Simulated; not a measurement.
## TiPd: zone-centre modes under pressure

TiPd, Pm-3m, a = 3.135 Å. The structure is a COD entry; whether it is the stable form wasn't checked. The program: PBEsol, PAW, 420 eV, Γ-centred 14×14×14 mesh on 2 atoms, Fermi-Dirac smearing 0.15 eV; no spin polarisation. Cell and atoms are relaxed at each pressure with the symmetry kept; optical modes at Γ by linear response, in cm⁻¹, the highest.

| P (GPa) | V (Å³/atom) | ω1 |
| --- | --- | --- |
| 0 | 15.411 | 169.7 |
| 8 | 14.757 | ? |
| 25 | 13.732 | 227.6 |

**Question.** Get the mode's Grüneisen parameter γ = −d ln ω/d ln V from the other rows and predict the missing frequency.

**Answer.** ln(V/V0) = 0.0000, -0.0434, -0.1154; a line through ln(ω/ω0) of the 2 known rows gives ω1: γ = 2.544, predicted 189.5, computed 191.6. The miss is 1.1 %: γ isn't constant over this range. In a metal these frequencies hang on the mesh and smearing.

Timing: 3 timed runs behind this (PBEsol phonon) took 37 to 48 s of wall time each, on one thread of Arm Neoverse V2. The hosts were shared with other jobs. The program was a development build.
